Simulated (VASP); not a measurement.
# InP (P6_3mc) in VASP: settings compared

Aim: see how the results for InP move with the level of theory and the settings. Levels: PBEsol, r2SCAN, TB-mBJ. Tasks: band structure.

Program: VASP 6.6.1. These are calculated values, not measurements. Logs are shortened: lines on timing, memory, paths and dates and some standing lists are left out, and cuts for length are marked.

### Step 1. Starting point

It takes space group P6_3mc (No. 186, hexagonal). Conventional cell: a = 4.149 Å, b = 4.149 Å, c = 6.810 Å, α = 90.00°, β = 90.00°, γ = 120.00°. Around In (site symmetry 3m) lie 4 P at 2.54 to 2.55 Å. Around P (site symmetry 3m) lie 4 In at 2.54 to 2.55 Å.

Measurements of this composition are mostly on another form, of space group No. 216.

### Step 2. Band structure, PBEsol

File POSCAR:

```
InP
1.0
    4.1493500000      0.0000000000      0.0000000000
   -2.0746700000      3.5934400000      0.0000000000
    0.0000000000      0.0000000000      6.8104200000
In P
2 2
Direct
    0.6666700000      0.3333300000      0.5001700000
    0.3333300000      0.6666700000      0.0001700000
    0.6666700000      0.3333300000      0.8748300000
    0.3333300000      0.6666700000      0.3748300000
```

File INCAR.step1:

```
PREC = Accurate
ENCUT = 520
EDIFF = 1E-7
ISMEAR = 0
SIGMA = 0.02
LREAL = F
LASPH = T
NELM = 80
ALGO = Normal
ISIF = 2
LWAVE = F
LCHARG = T
GGA = PS
NBANDS = 26
```

File KPOINTS.step1:

```
Automatic mesh
0
Gamma
  12 12 6
```

File INCAR.step2:

```
PREC = Accurate
ENCUT = 520
EDIFF = 1E-7
ISMEAR = 0
SIGMA = 0.05
LREAL = F
LASPH = T
NELM = 80
ALGO = Normal
ISIF = 2
LWAVE = F
LCHARG = F
GGA = PS
NBANDS = 26
ICHARG = 11
```

File KPOINTS.step2:

```
path GMKGALHA,LM,KH
20
line-mode
reciprocal
 0.0000000000  0.0000000000  0.0000000000  G
 0.5000000000  0.0000000000  0.0000000000  M

 0.5000000000  0.0000000000  0.0000000000  M
 0.3333333333  0.3333333333  0.0000000000  K

 0.3333333333  0.3333333333  0.0000000000  K
 0.0000000000  0.0000000000  0.0000000000  G

 0.0000000000  0.0000000000  0.0000000000  G
 0.0000000000  0.0000000000  0.5000000000  A

 0.0000000000  0.0000000000  0.5000000000  A
 0.5000000000  0.0000000000  0.5000000000  L

 0.5000000000  0.0000000000  0.5000000000  L
 0.3333333333  0.3333333333  0.5000000000  H

 0.3333333333  0.3333333333  0.5000000000  H
 0.0000000000  0.0000000000  0.5000000000  A

 0.5000000000  0.0000000000  0.5000000000  L
 0.5000000000  0.0000000000  0.0000000000  M

 0.3333333333  0.3333333333  0.0000000000  K
 0.3333333333  0.3333333333  0.5000000000  H
```

Potentials or basis: VASP PAW PBE potentials, release 64 (In_d, P).

On the command line:

```sh
$ cat potpaw_PBE.64/In_d/POTCAR potpaw_PBE.64/P/POTCAR > POTCAR
$ cp INCAR.step1 INCAR
$ cp KPOINTS.step1 KPOINTS
$ mpirun -np 1 vasp_std > vasp.out
$ cp INCAR.step2 INCAR
$ cp KPOINTS.step2 KPOINTS
$ mpirun -np 1 vasp_std > vasp.out
```

OUTCAR:

```text
PREC = Accurate
   ENCUT = 520
   EDIFF = 1E-7
   ISMEAR = 0
   LREAL = F
   LASPH = T
   NELM = 80
   ISIF = 2
   GGA = PS
   ICHARG = 11

 ion  position               nearest neighbor table
   1  0.667  0.333  0.500-   4 2.54   4 2.54   4 2.54   3 2.55
   2  0.333  0.667  0.000-   3 2.54   3 2.54   3 2.54   4 2.55
   3  0.667  0.333  0.875-   2 2.54   2 2.54   2 2.54   1 2.55
   4  0.333  0.667  0.375-   1 2.54   1 2.54   1 2.54   2 2.55

  LATTYP: Found a hexagonal cell.
 ALAT       =     4.1493500000
 C/A-ratio  =     1.6413221348

  Lattice vectors:

 A1 = (   4.1493500000,   0.0000000000,   0.0000000000)
 A2 = (  -2.0746700000,   3.5934400000,   0.0000000000)
 A3 = (   0.0000000000,   0.0000000000,   6.8104200000)

Analysis of symmetry for initial positions (statically):
=====================================================================
 Subroutine PRICEL returns:
 Original cell was already a primitive cell.

 Routine SETGRP: Setting up the symmetry group for a
 hexagonal supercell.

 Subroutine GETGRP returns: Found  4 space group operations
 (whereof  2 operations were pure point group operations)
 out of a pool of 24 trial point group operations.

The static configuration has the point symmetry C_1h.
 The point group associated with its full space group is C_2v.

Analysis of symmetry for dynamics (positions and initial velocities):
=====================================================================
 Subroutine PRICEL returns:
 Original cell was already a primitive cell.

 Routine SETGRP: Setting up the symmetry group for a
 hexagonal supercell.

 Subroutine GETGRP returns: Found  4 space group operations
 (whereof  2 operations were pure point group operations)
 out of a pool of 24 trial point group operations.

The dynamic configuration has the point symmetry C_1h.
 The point group associated with its full space group is C_2v.

 Subroutine INISYM returns: Found  4 space group operations
 (whereof  2 operations are pure point group operations),
 and found     1 'primitive' translations

----------------------------------------------------------------------------------------

                                     Primitive cell

  volume of cell :     101.5464

  direct lattice vectors                    reciprocal lattice vectors
     4.149350000  0.000000000  0.000000000     0.241001603  0.139142102  0.000000000
    -2.074670000  3.593440000  0.000000000     0.000000000  0.278284875  0.000000000
     0.000000000  0.000000000  6.810420000     0.000000000  0.000000000  0.146833822

  length of vectors
     4.149350000  4.149345327  6.810420000     0.278284561  0.278284875  0.146833822

  position of ions in fractional coordinates (direct lattice)
     0.666670000  0.333330000  0.500170000
     0.333330000  0.666670000  0.000170000
     0.666670000  0.333330000  0.874830000
     0.333330000  0.666670000  0.374830000

  ion indices of the primitive-cell ions
   primitive index   ion index
                 1           1
                 2           2
                 3           3
                 4           4

----------------------------------------------------------------------------------------

 KPOINTS: path GMKGALHA,LM,KH

Interpolating k-points between supplied coordinates.

 Line segments in fractional coordinates (reciprocal lattice):
    0.000000  0.000000  0.000000  ...  0.500000  0.000000  0.000000
    0.500000  0.000000  0.000000  ...  0.333333  0.333333  0.000000
    0.333333  0.333333  0.000000  ...  0.000000  0.000000  0.000000
    0.000000  0.000000  0.000000  ...  0.000000  0.000000  0.500000
    0.000000  0.000000  0.500000  ...  0.500000  0.000000  0.500000
    0.500000  0.000000  0.500000  ...  0.333333  0.333333  0.500000
    0.333333  0.333333  0.500000  ...  0.000000  0.000000  0.500000
    0.500000  0.000000  0.500000  ...  0.500000  0.000000  0.000000
    0.333333  0.333333  0.000000  ...  0.333333  0.333333  0.500000

 Generated    20 points on each line segment, for a total of    180 k-points:

 Following reciprocal coordinates:
[... 47 lines left out ...]
 fundamental gap:      0.6333841766
 Fermi energy:         5.3242684661

 k-point     1 :       0.0000    0.0000    0.0000
  band No.  band energies     occupation
      1      -9.2555      2.00000
      2      -9.1354      2.00000
      3      -9.1288      2.00000
      4      -9.1288      2.00000
      5      -9.1065      2.00000
      6      -9.1065      2.00000
[... 18 lines left out ...]
     25      10.4399      0.00000
     26      12.6905      0.00000

 k-point     2 :       0.0263    0.0000    0.0000
  band No.  band energies     occupation
      1      -9.2559      2.00000
      2      -9.1352      2.00000
      3      -9.1297      2.00000
      4      -9.1284      2.00000
      5      -9.1061      2.00000
      6      -9.1061      2.00000
[... 18 lines left out ...]
     25      10.4623      0.00000
     26      12.5815      0.00000

 k-point     3 :       0.0526    0.0000    0.0000
  band No.  band energies     occupation
      1      -9.2570      2.00000
      2      -9.1352      2.00000
      3      -9.1315      2.00000
      4      -9.1274      2.00000
      5      -9.1049      2.00000
      6      -9.1047      2.00000
[... 18 lines left out ...]
     25      10.5294      0.00000
     26      12.4029      0.00000

 k-point     4 :       0.0789    0.0000    0.0000
  band No.  band energies     occupation
      1      -9.2589      2.00000
      2      -9.1384      2.00000
      3      -9.1313      2.00000
      4      -9.1256      2.00000
      5      -9.1029      2.00000
      6      -9.1025      2.00000
[... 18 lines left out ...]
     25      10.6384      0.00000
     26      12.1203      0.00000
[... 496 lines left out ...]
      1      -9.3122      2.00000
      2      -9.2588      2.00000
      3      -9.0949      2.00000
      4      -9.0930      2.00000
      5      -9.0459      2.00000
      6      -9.0405      2.00000
[... 18 lines left out ...]
     25      12.2814      0.00000
     26      13.7479      0.00000

 k-point    23 :       0.4825    0.0351    0.0000
  band No.  band energies     occupation
      1      -9.3118      2.00000
      2      -9.2589      2.00000
      3      -9.0950      2.00000
      4      -9.0928      2.00000
      5      -9.0462      2.00000
      6      -9.0406      2.00000
[... 18 lines left out ...]
     25      12.2715      0.00000
     26      13.7552      0.00000

 k-point    24 :       0.4737    0.0526    0.0000
  band No.  band energies     occupation
      1      -9.3111      2.00000
      2      -9.2591      2.00000
      3      -9.0954      2.00000
      4      -9.0923      2.00000
      5      -9.0466      2.00000
      6      -9.0409      2.00000
[... 18 lines left out ...]
     25      12.2551      0.00000
     26      13.7565      0.00000

 [... further k-points ...]

------------------------ aborting loop because EDIFF is reached ----------------------------------------

  FORCE on cell =-STRESS in cart. coord.  units (eV):
  Direction    XX          YY          ZZ          XY          YZ          ZX
  --------------------------------------------------------------------------------------
  -------------------------------------------------------------------------------------
  Total        1.1144187      0.3849663     -1.0957285     -0.6317244      0.0000000      0.0000000
  in kB       17.5830657      6.0739180    -17.2881759     -9.9672156      0.0000000      0.0000000
  external PRESSURE =       2.1229359 kB  Pullay stress =       0.0000000 kB

 VOLUME and BASIS-vectors are now :
 -----------------------------------------------------------------------------
  energy-cutoff  :      520.00
  volume of cell :      101.55
      direct lattice vectors                 reciprocal lattice vectors
     4.149350000  0.000000000  0.000000000     0.241001603  0.139142102  0.000000000
    -2.074670000  3.593440000  0.000000000     0.000000000  0.278284875  0.000000000
     0.000000000  0.000000000  6.810420000     0.000000000  0.000000000  0.146833822

 POSITION                                       TOTAL-FORCE (eV/Angst)
 -----------------------------------------------------------------------------------
      2.07470      1.19780      3.40637         0.223357     -0.128955      0.252985
     -0.00002      2.39564      0.00116        -0.223357      0.128955      0.252985
      2.07470      1.19780      5.95796         0.223013     -0.128757     -0.252985
     -0.00002      2.39564      2.55275        -0.223013      0.128757     -0.252985
 -----------------------------------------------------------------------------------
    total drift:                               -0.000000     -0.000000     -0.082768

  FREE ENERGIE OF THE ION-ELECTRON SYSTEM (eV)
  ---------------------------------------------------
  free  energy   TOTEN  =       -17.1491677128 eV

  energy  without entropy=      -17.1491677128  energy(sigma->0) =      -17.14916771
```

Run time: 7 min. Hardware: 1 thread of AMD EPYC 9R45 (Zen 5), shared host; peak memory 0.46 GiB.

What came out:

| Item | Value |
| --- | --- |
| Band gap on the k mesh | 0.63 eV, direct |
| Band gap along the path | 0.63 eV, direct |

Levels at the corners of the path, in eV from the valence-band top:
```
point  band 15  band 16  band 17  band 18  band 19  band 20  band 21  band 22
    Γ    -1.04    -0.11     0.00     0.00     0.63     1.12     3.88     3.88
    M    -3.53    -2.35    -1.99    -1.01     1.74     2.46     3.58     4.70
    M    -3.53    -2.35    -1.99    -1.01     1.74     2.46     3.58     4.70
    K    -3.94    -2.59    -2.59    -2.35     2.47     4.24     4.24     6.19
    K    -3.94    -2.59    -2.59    -2.35     2.47     4.24     4.24     6.19
    Γ    -1.04    -0.11     0.00     0.00     0.63     1.12     3.88     3.88
    Γ    -1.04    -0.11     0.00     0.00     0.63     1.12     3.88     3.88
    A    -0.57    -0.57    -0.57    -0.57     1.71     1.71     4.48     4.48
    A    -0.57    -0.57    -0.57    -0.57     1.71     1.71     4.48     4.48
    L    -1.83    -1.83    -1.78    -1.78     1.67     1.67     3.20     3.20
    L    -1.83    -1.83    -1.78    -1.78     1.67     1.67     3.20     3.20
    H    -3.29    -3.29    -1.47    -1.47     2.45     2.45     4.55     4.55
    H    -3.29    -3.29    -1.47    -1.47     2.45     2.45     4.55     4.55
    A    -0.57    -0.57    -0.57    -0.57     1.71     1.71     4.48     4.48
    L    -1.83    -1.83    -1.78    -1.78     1.67     1.67     3.20     3.20
    M    -3.53    -2.35    -1.99    -1.01     1.74     2.46     3.58     4.70
    K    -3.94    -2.59    -2.59    -2.35     2.47     4.24     4.24     6.19
    H    -3.29    -3.29    -1.47    -1.47     2.45     2.45     4.55     4.55
```

Caveat: the log is that of the step along the path at fixed density, whose energy, stress, charges and moments have no meaning; the PAW data sets were made with another functional, which shifts forces and pressure a little; spin-orbit coupling is left out, which moves the levels of the heavy elements.

### Step 3. Band structure, r2SCAN

File INCAR:

```
PREC = Accurate
ENCUT = 520
EDIFF = 1E-7
ISMEAR = 0
SIGMA = 0.02
LREAL = F
LASPH = T
NELM = 80
ALGO = Normal
ISIF = 2
LWAVE = F
LCHARG = F
METAGGA = R2SCAN
LMIXTAU = T
NBANDS = 26
```

File KPOINTS:

```
Automatic mesh
0
Gamma
  12 12 6
```

POSCAR is that of step 2.

File KPOINTS_OPT:

```
path GMKGALHA,LM,KH
20
line-mode
reciprocal
 0.0000000000  0.0000000000  0.0000000000  G
 0.5000000000  0.0000000000  0.0000000000  M

 0.5000000000  0.0000000000  0.0000000000  M
 0.3333333333  0.3333333333  0.0000000000  K

 0.3333333333  0.3333333333  0.0000000000  K
 0.0000000000  0.0000000000  0.0000000000  G

 0.0000000000  0.0000000000  0.0000000000  G
 0.0000000000  0.0000000000  0.5000000000  A

 0.0000000000  0.0000000000  0.5000000000  A
 0.5000000000  0.0000000000  0.5000000000  L

 0.5000000000  0.0000000000  0.5000000000  L
 0.3333333333  0.3333333333  0.5000000000  H

 0.3333333333  0.3333333333  0.5000000000  H
 0.0000000000  0.0000000000  0.5000000000  A

 0.5000000000  0.0000000000  0.5000000000  L
 0.5000000000  0.0000000000  0.0000000000  M

 0.3333333333  0.3333333333  0.0000000000  K
 0.3333333333  0.3333333333  0.5000000000  H
```

Potentials or basis: VASP PAW PBE potentials, release 64 (In_d, P).

On the command line:

```sh
$ cat potpaw_PBE.64/In_d/POTCAR potpaw_PBE.64/P/POTCAR > POTCAR
$ mpirun -np 1 vasp_std > vasp.out
```

Wall time 39 min (1 thread of AMD EPYC 9R45 (Zen 5), shared host); peak memory 0.67 GiB.

Results (log left out):

```
Free energy             : -64.5735 eV
Pressure                : 0.9 GPa
Largest force           : 0.007 eV/Å
Band gap on the k mesh  : 1.19 eV, direct
Band gap along the path : 1.19 eV, direct
```

Forces in eV/Å, atoms in the order of the input:
```
In   0.000  0.000  0.007
In   0.000  0.000  0.007
P    0.000  0.000 -0.007
P    0.000  0.000 -0.007
```

Levels at the corners of the path, in eV from the valence-band top:
```
point  band 14  band 15  band 16  band 17  band 18  band 19  band 20  band 21  band 22  band 23
    Γ    -1.06    -1.06    -0.11     0.00     0.00     1.19     1.59     4.29     4.29     4.60
    M    -4.99    -3.59    -2.41    -2.00    -1.04     2.12     2.93     3.93     5.12     6.07
    M    -4.99    -3.59    -2.41    -2.00    -1.04     2.12     2.93     3.93     5.12     6.07
    K    -5.35    -4.01    -2.62    -2.62    -2.39     2.80     4.71     4.71     6.67     6.70
    K    -5.35    -4.01    -2.62    -2.62    -2.39     2.80     4.71     4.71     6.67     6.70
    Γ    -1.06    -1.06    -0.11     0.00     0.00     1.19     1.59     4.29     4.29     4.60
    Γ    -1.06    -1.06    -0.11     0.00     0.00     1.19     1.59     4.29     4.29     4.60
    A    -3.53    -0.58    -0.58    -0.58    -0.58     2.19     2.19     4.91     4.91     4.91
    A    -3.53    -0.58    -0.58    -0.58    -0.58     2.19     2.19     4.91     4.91     4.91
    L    -5.83    -1.86    -1.86    -1.82    -1.82     2.07     2.07     3.62     3.62     7.05
    L    -5.83    -1.86    -1.86    -1.82    -1.82     2.07     2.07     3.62     3.62     7.05
    H    -5.79    -3.34    -3.34    -1.51    -1.51     2.90     2.90     4.96     4.96     6.05
    H    -5.79    -3.34    -3.34    -1.51    -1.51     2.90     2.90     4.96     4.96     6.05
    A    -3.53    -0.58    -0.58    -0.58    -0.58     2.19     2.19     4.91     4.91     4.91
    L    -5.83    -1.86    -1.86    -1.82    -1.82     2.07     2.07     3.62     3.62     7.05
    M    -4.99    -3.59    -2.41    -2.00    -1.04     2.12     2.93     3.93     5.12     6.07
    K    -5.35    -4.01    -2.62    -2.62    -2.39     2.80     4.71     4.71     6.67     6.70
    H    -5.79    -3.34    -3.34    -1.51    -1.51     2.90     2.90     4.96     4.96     6.05
```

Caveat: the PAW data sets were made with another functional, which shifts forces and pressure a little; spin-orbit coupling is left out, which moves the levels of the heavy elements. r2SCAN opens gaps a little over a GGA but as a rule still falls short of measured ones.

### Step 4. Band structure, TB-mBJ

POSCAR is that of step 3.

File INCAR.step1:

```
PREC = Accurate
ENCUT = 520
EDIFF = 1E-5
ISMEAR = 0
SIGMA = 0.02
LREAL = F
LASPH = T
NELM = 80
ALGO = Normal
ISIF = 2
LWAVE = T
LCHARG = F
NBANDS = 26
GGA = PE
```

File INCAR.step2:

```
PREC = Accurate
ENCUT = 520
EDIFF = 1E-7
ISMEAR = 0
SIGMA = 0.02
LREAL = F
LASPH = T
NELM = 80
ALGO = Normal
ISIF = 2
LWAVE = F
LCHARG = F
METAGGA = MBJ
NBANDS = 26
ISTART = 1
```

KPOINTS is that of step 3.

KPOINTS_OPT is that of step 3.

On the command line:

```sh
$ cat potpaw_PBE.64/In_d/POTCAR potpaw_PBE.64/P/POTCAR > POTCAR
$ cp INCAR.step1 INCAR
$ mpirun -np 1 vasp_std > vasp.out
$ cp INCAR.step2 INCAR
$ mpirun -np 1 vasp_std > vasp.out
```

It took 24 min on 1 thread of AMD EPYC 9R45 (Zen 5), shared host; peak memory 0.67 GiB.

The run converged. Its results:

| Quantity | Value |
| --- | --- |
| Band gap on the k mesh | 1.68 eV, direct |
| Band gap along the path | 1.68 eV, direct |

Levels at the corners of the path, in eV from the valence-band top:
| point | band 15 | band 16 | band 17 | band 18 | band 19 | band 20 | band 21 | band 22 |
| --- | --- | --- | --- | --- | --- | --- | --- | --- |
| Γ | -0.95 | -0.09 | 0.00 | 0.00 | 1.68 | 2.03 | 4.60 | 4.60 |
| M | -3.22 | -2.17 | -1.75 | -0.93 | 2.58 | 3.27 | 4.26 | 5.37 |
| M | -3.22 | -2.17 | -1.75 | -0.93 | 2.58 | 3.27 | 4.26 | 5.37 |
| K | -3.58 | -2.34 | -2.34 | -2.13 | 3.33 | 4.90 | 4.90 | 6.76 |
| K | -3.58 | -2.34 | -2.34 | -2.13 | 3.33 | 4.90 | 4.90 | 6.76 |
| Γ | -0.95 | -0.09 | 0.00 | 0.00 | 1.68 | 2.03 | 4.60 | 4.60 |
| Γ | -0.95 | -0.09 | 0.00 | 0.00 | 1.68 | 2.03 | 4.60 | 4.60 |
| A | -0.52 | -0.52 | -0.52 | -0.52 | 2.61 | 2.61 | 5.17 | 5.17 |
| A | -0.52 | -0.52 | -0.52 | -0.52 | 2.61 | 2.61 | 5.17 | 5.17 |
| L | -1.66 | -1.66 | -1.63 | -1.63 | 2.53 | 2.53 | 3.95 | 3.95 |
| L | -1.66 | -1.66 | -1.63 | -1.63 | 2.53 | 2.53 | 3.95 | 3.95 |
| H | -2.97 | -2.97 | -1.35 | -1.35 | 3.25 | 3.25 | 5.32 | 5.32 |
| H | -2.97 | -2.97 | -1.35 | -1.35 | 3.25 | 3.25 | 5.32 | 5.32 |
| A | -0.52 | -0.52 | -0.52 | -0.52 | 2.61 | 2.61 | 5.17 | 5.17 |
| L | -1.66 | -1.66 | -1.63 | -1.63 | 2.53 | 2.53 | 3.95 | 3.95 |
| M | -3.22 | -2.17 | -1.75 | -0.93 | 2.58 | 3.27 | 4.26 | 5.37 |
| K | -3.58 | -2.34 | -2.34 | -2.13 | 3.33 | 4.90 | 4.90 | 6.76 |
| H | -2.97 | -2.97 | -1.35 | -1.35 | 3.25 | 3.25 | 5.32 | 5.32 |

Caveat: the PAW data sets were made with another functional, which shifts forces and pressure a little; spin-orbit coupling is left out, which moves the levels of the heavy elements.

### Step 5. The runs side by side

| level | gap on the mesh (eV) |
| --- | --- |
| PBEsol | 0.63 |
| r2SCAN | 1.19 |
| TB-mBJ | 1.68 |

Alike in all rows: task band structure; potentials or basis VASP PAW PBE potentials, release 64 (In_d, P); no spin polarisation; cell as given; k mesh 12 × 12 × 6; cutoff (eV) 520; smearing gaussian 0.02 eV.

On the cell as given the gap runs from 0.63 eV (PBEsol) to 1.68 eV (TB-mBJ).

Caveats: the PAW data sets were made with another functional, which shifts forces and pressure a little; spin-orbit coupling is left out, which moves the levels of the heavy elements.

Absolute energies hang on the potentials; compare differences alone.
